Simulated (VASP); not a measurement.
# BeS: convergence, self-consistent run

BeS, Cm (no. 8), 2 atoms in the cell. PBE; PAW potentials S, Be (PBE set). VASP 6.6.1. The atoms are moved at random off their ideal places.

Wanted: energy within 1 meV/atom; forces within 0.005 eV/Å; pressure within 0.1 GPa.

POSCAR:
```
BeS
1.0
    0.0000000000      2.4250000000      2.4250000000
    2.4250000000      0.0000000000      2.4250000000
    2.4250000000      2.4250000000      0.0000000000
S Be
1 1
Direct
    0.7503720000      0.7459440000      0.7486640000
    0.0019900000     -0.0064010000      0.0018100000
```

## One numerical tag moved

| One numerical tag moved | Energy less reference (meV/atom) | Forces, largest deviation (eV/Å) | Pressure (GPa) | SCF iterations | Time (s) |
|---|---|---|---|---|---|
| default | 0.0 | 0.0000 | 1.56 | 14 | 91 |
| RANDOM_GENERATOR = pcg_32 | 0.0 | 0.0000 | 1.56 | 14 | 88 |
| EBREAK = 1e-10 | 0.0 | 0.0000 | 1.56 | 14 | 112 |
| LDIAG = F | 0.0 | 0.0000 | 1.57 | 12 | 119 |
| NDAV = 2 | 0.0 | 0.0000 | 1.56 | 14 | 109 |
| WEIMIN = 0.0 | 0.0 | 0.0000 | 1.56 | 14 | 118 |
| LMAXPAW = -1 | -13.0 | 0.0008 | 0.94 | 12 | 96 |
| LMAXPAW = 0 | 0.0 | 0.0004 | 1.56 | 14 | 127 |
| EBREAK = 0.0001 | 0.0 | 0.0000 | 1.56 | 14 | 100 |

Chosen: default; no other choice that stays within half of the tolerance saves 30 % of the time.

## The input

INCAR:
```
ALGO = Normal
EDIFF = 1E-7
ENCUT = 520
ISIF = 2
ISMEAR = 0
LASPH = T
LCHARG = F
LREAL = F
LWAVE = F
NELM = 100
PREC = Accurate
SIGMA = 0.02
```

KPOINTS:
```
k-points
0
Gamma
  8 8 8
```

Commands:
```
cat potpaw_PBE.64/S/POTCAR potpaw_PBE.64/Be/POTCAR > POTCAR
mpirun -np 1 vasp_std > vasp.out
```

The chosen input took VASP 6.6.1 91 s on 1 core (AMD EPYC 7R43 (Zen 3)), a shared host.

## An input that fails: LMAXPAW = -1 without LASPH

It runs to its end, but against the unchanged starting input it is off by 13.0 meV/atom in the energy, 0.0008 eV/Å in the forces, 0.62 GPa in the pressure.

Changes against the starting input:
```
- LASPH = True
+ LASPH = False
+ LMAXPAW = -1
```
